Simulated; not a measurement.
**What DFT gives for NaCuO$_{2}$**

```
CELL_PARAMETERS angstrom
2.78227 0.00000 0.00000
-4.17377 5.31154 0.00000
-2.78526 -0.06798 6.43293
ATOMIC_POSITIONS crystal
O 0.80500 0.23000 0.46000
O 0.80500 0.23000 0.96000
O 0.19500 0.77000 0.04000
O 0.19500 0.77000 0.54000
Na 0.50000 0.50000 0.25000
Na 0.50000 0.50000 0.75000
Cu 0.00000 0.00000 0.00000
Cu 0.00000 0.00000 0.50000
```

Level: PBE, with U_eff = 6.89 eV on Cu d (all-electron-ortho-atomic projectors), no spin polarisation; 420 eV; 8×4×3 (shifted by 0.5, 0.5, 0 steps) mesh; fermi-dirac occupations (width 0.1 eV); the program, fixed geometry.

- Stress: The pressure is 0.5 GPa (compression positive), so with the atoms held at these fractions the cell is close to zero pressure. The principal stresses -1.5, 0.4, 2.5 GPa differ, so its shape would change too.
- Electronic structure: The gap on the k mesh is 0.80 eV; the mesh may miss the band edges, so the true gap of this level can be smaller.
- Band edges: Within 0.7 eV of the edges, the states project mainly on O p (89 %) below the gap and on O p (62 %) and Cu d (32 %) above it.
- Forces: The largest is on O1 (and as large on other atoms): 0.15 eV/Å, components (0.00, -0.14, -0.05). It makes 55° with the line to a nearest neighbour, Cu8 at 1.87 Å.
- Contacts: O–Cu at 1.87 Å: least valence density 0.81 e/Å³ and ELF 0.29 there. Na–O at 2.34 Å: least valence density 0.14 e/Å³ and ELF 0.03 there, a closed-shell (ionic or weak) contact. Both are smooth PAW fields, read partly inside the augmentation spheres.

Origin: a database entry at a rescaled volume. Caveats: an odd or shifted mesh can miss the band edges, so this level's true gap may be smaller.

The run behind this (8 atoms in its input) needed 71 s on one thread (processor not recorded). The program was a development build.
